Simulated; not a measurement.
Runs of the program on KNiF3. It takes space group Pm-3m (No. 221, cubic). The conventional cell has a = 4.000 Å, b = 4.000 Å, c = 4.000 Å, α = 90.00°, β = 90.00°, γ = 90.00°. Around Ni (site symmetry m-3m) lie 6 F at 2.00 Å. Around K (site symmetry m-3m) lie 12 F at 2.83 Å. F (site symmetry 4/mmm) has 2 Ni at 2.00 Å as nearest neighbours.

| task | level | cell | k mesh | cutoff (eV) | points for each segment of the path | gap on the mesh (eV) | pressure (GPa) | moment (μB) | relaxed volume (Å³/atom) |
| --- | --- | --- | --- | --- | --- | --- | --- | --- | --- |
| relaxation of cell and atoms | PBEsol | relaxed | 7 × 7 × 7 | 420 | - | 0.55 | 0.0 | 2.00 | (d) |
| relaxation of cell and atoms | r2SCAN | relaxed | 7 × 7 × 7 | 500 | - | (a) | 0.0 | 2.00 | 12.88 |
| band structure | PBE0 | as given | 6 × 6 × 6 | 420 | 4 | 6.02 | - | 2.00 | - |
| band structure | r2SCAN | as given | 7 × 7 × 7 | 500 | 14 | (c) | 0.6 | 2.00 | - |
| relaxation of cell and atoms | LDA | relaxed | 7 × 7 × 7 | 420 | - | none | 0.0 | (b) | 11.89 |
| band structure | HSE06 | as given | 6 × 6 × 6 | 420 | 4 | 5.22 | - | 2.00 | - |
| band structure | PBEsol | as given | 7 × 7 × 7 | 420 | 14 | 0.55 | 0.1 | 2.00 | - |

Alike in all rows: potentials or basis built-in PAW; spin collinear, ferromagnetic start; smearing fermi-dirac 0.05 eV.

Estimate the missing entries.

(a) 2.59; (b) 1.53; (c) 2.58; (d) 12.81.

Caveats: a cell with one magnetic atom can't hold antiferromagnetic order, which such compounds often take; the PAW data sets come from PBE, with cores solved anew for the run's functional, which leaves a small shift of forces and pressure; the magnetic or orbital state may not be the lowest (some runs); the plane-wave basis is chosen anew once the cell has moved, so the energies of steps on either side of that aren't comparable (some runs); odd divisions of the mesh miss points on the zone boundary, where band edges often lie, so the gap on the mesh can be too wide (some runs); the k mesh misses the band edges, so the gap on the mesh is wider than the one along the path (some runs); semilocal functionals often make such compounds metallic where correlation or magnetic order opens a gap, which also shifts bond lengths (some runs).

A gap of «none» marks a metal or a gap under the smearing width.

Not every run made on this cell is shown here.

Wall-clock times with 5 atoms in the input: r2SCAN cell relaxation, 9.8 s on 2 threads; PBEsol cell relaxation, 10 s on 2 threads; r2SCAN band structure, 22 s on 2 threads; PBEsol band structure, 28 s on 2 threads; LDA cell relaxation, 35 s on 2 threads; PBE0 band structure, 2.5 min on one NVIDIA H100 GPU, with 2 threads; HSE06 band structure, 2.6 min on one NVIDIA H100 GPU, with 2 threads. They ran on 2 threads of various AMD EPYC, Arm Neoverse and Intel Xeon processors, plus one NVIDIA H100 GPU for 2 of the runs. The times give a sense of scale, and aren't a controlled comparison. The hosts were shared, so the times are rough. The program was a development build.
